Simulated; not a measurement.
# Density of states of SrZn2

```yaml
crystal:
  lattice:
    - [-2.38950, 3.89750, 3.91000]
    - [2.38950, -3.89750, 3.91000]
    - [2.38950, 3.89750, -3.91000]
  atoms:
    - { symbol: Sr, position: [0.30200, 0.05200, 0.25000] }
    - { symbol: Sr, position: [0.69800, 0.94800, 0.75000] }
    - { symbol: Zn, position: [0.27400, 0.33500, 0.93900] }
    - { symbol: Zn, position: [0.89600, 0.33500, 0.56100] }
    - { symbol: Zn, position: [0.72600, 0.66500, 0.06100] }
    - { symbol: Zn, position: [0.10400, 0.66500, 0.43900] }
```

The cell is COD entry 2310343, as deposited and not checked against the literature; nothing was relaxed.

The calculation used DFT, PBE, all-electron LAPW, scalar-relativistic.

Settings: a Γ-centred 6×9×9 k mesh, Fermi–Dirac smearing of 0.05 eV, basis error target 1 meV/atom, no spin polarisation; this mesh doesn't keep the crystal's whole symmetry, which leaves small spurious terms.

States per eV and cell, averaged over 0.6 eV, from -5.8 to 3.6 eV, with energies (bin centres) from the Fermi level; empty bins are left out. 

| E (eV) | total |
| --- | --- |
| -5.6 | 1.16 |
| -5.0 | 1.47 |
| -4.4 | 2.19 |
| -3.8 | 1.69 |
| -3.2 | 1.24 |
| -2.6 | 1.46 |
| -2.0 | 1.59 |
| -1.4 | 1.75 |
| -0.8 | 2.85 |
| -0.2 | 3.65 |
| 0.4 | 4.03 |
| 1.0 | 2.02 |
| 1.6 | 3.95 |
| 2.2 | 2.96 |
| 2.8 | 3.32 |
| 3.4 | 4.24 |

Run time: the run behind this (6 atoms in its input) took 7.9 min of wall time on 2 threads (processor not recorded). The program was a development build.
